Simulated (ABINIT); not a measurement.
Runs of ABINIT 10.8.3 (patched build) on NaBi. It takes space group P4/mmm (No. 123, tetragonal). Conventional cell: a = 3.405 Å, b = 3.405 Å, c = 4.867 Å, α = 90.00°, β = 90.00°, γ = 90.00°. Bi (site symmetry 4/mmm) has 4 Bi at 3.41 Å and 8 Na at 3.42 Å as nearest neighbours. Around Na (site symmetry 4/mmm) lie 4 Na at 3.41 Å and 8 Bi at 3.42 Å. The cell is a database's computed one.

| level | potentials or basis | k mesh | cutoff (eV) | fine-grid cutoff | mesh quality | gap on the mesh (eV) | pressure (GPa) |
| --- | --- | --- | --- | --- | --- | --- | --- |
| PBEsol | JTH PAW PBE v2.0 | 6 × 6 × 5 | 1088 | 1687.11 eV | not flagged | none | (b) |
| LDA | JTH PAW LDA v2.0 | 5 × 5 × 4 | 1225 | 1836.77 eV | coarse | none | -1.0 |
| r2SCAN | JTH PAW PBE v2.0 | 3 × 3 × 2 | 1306 | 1959.22 eV | coarse | none | 0.8 |
| PBEsol | JTH PAW PBE v2.0 | 5 × 5 × 4 | 1088 | 1687.11 eV | coarse | none | 0.3 |
| LDA | JTH PAW LDA v2.0 | 6 × 6 × 5 | 1225 | 1836.77 eV | not flagged | none | (a) |

Alike in all rows: task single point; no spin polarisation; cell as given; smearing fermi-dirac 0.05 eV.

Estimate the missing entries.

(a) -1.9; (b) -0.5.

Caveats: some runs use coarse meshes; spin-orbit coupling is left out, which moves the levels of the heavy elements; the PAW data sets were made with another functional, which shifts forces and pressure a little (some runs).

A k mesh can miss the band edges, and the runs leave out spin-orbit coupling on Bi.

A gap of «none» marks a metal or a gap under the smearing width.

Wall times with 2 atoms in the input: PBEsol single point (2 runs), 50 to 86 s each; LDA single point (2 runs), 61 to 88 s each; r2SCAN single point, 90 s. They ran on one thread of Arm Neoverse V1. Launch command: `abinit run.abi > log 2>&1`. The times give a sense of scale, and aren't a controlled comparison. The hosts were shared with other jobs.
